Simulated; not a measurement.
Crystal: ZrO2.

```xyz
6
Lattice="3.5961 0.0000 0.0000 0.0000 3.5961 0.0000 0.0000 0.0000 5.1770" Properties=species:S:1:pos:R:3 pbc="T T T"
Zr    1.7980    1.7980    2.5885
Zr    0.0000    0.0000    0.0000
O     1.7980    0.0000    4.1261
O     1.7980    0.0000    1.5376
O     0.0000    1.7980    3.6394
O     0.0000    1.7980    1.0509
```

| Item | Value |
| --- | --- |
| Program | unnamed code |
| Task | relaxation of cell and atoms |
| Functional | RPBE |
| Dispersion | D4 |
| Potentials or basis | built-in PAW |
| Cutoff | 420 eV (not typed: the program's choice for these potentials) |
| k mesh | 7 × 7 × 5 |
| Occupations | fermi-dirac, width 0.05 eV |
| Spin | no spin polarisation |

At the start: volume 11.16 Å³/atom.

**Question.** How do energy, volume and symmetry change on relaxing?

**Answer.** It ends after 9 steps and the volume is 11.38 Å³/atom (+2.0 %); space group P4_2/nmc (No. 137, to 0.05 Å).

The path:
```
step  energy change (eV)  largest force (eV/Å)  volume (Å³)
   1              0.0000                0.1080        66.95
   2             -0.0056                0.1456        67.74
   3             -0.0100                0.1057        68.06
   4             -0.0139                0.0301        68.25
   5             -0.0148                0.0037        68.19
   6             -0.0148                0.0002        68.18
   7             -0.0206                0.0006        68.18
   8             -0.0203                0.0000        68.27
   9             -0.0208                0.0001        68.27
```

Final structure:
```
CELL_PARAMETERS angstrom
3.60406 0.00000 0.00000
0.00000 3.60406 0.00000
0.00000 0.00000 5.25553
ATOMIC_POSITIONS crystal
Zr 0.50000 0.50000 0.50000
Zr 0.00000 0.00000 0.00000
O 0.50000 0.00000 0.80707
O 0.50000 0.00000 0.30707
O 0.00000 0.50000 0.69293
O 0.00000 0.50000 0.19293
```

Caveat: the plane-wave basis is chosen anew once the cell has moved, so the energies of steps on either side of that aren't comparable; the pressure holds a Pulay correction of +0.7 GPa for the finite cutoff; the PAW data sets come from PBE, with cores solved anew for the run's functional, which leaves a small shift of forces and pressure.

Cost: the RPBE+D4 cell relaxation behind this (6 atoms in its input) took 8.8 s of wall time on 2 threads of Intel Xeon 6975P-C (Granite Rapids), with a peak memory of 0.46 GiB. Command: `dft run input.yaml --threads 2 --pin off --max-ram 5632MiB --backend cpu --events-out ev --progress --plain --runs-dir out`. The host was shared with other jobs. The program was a development build.
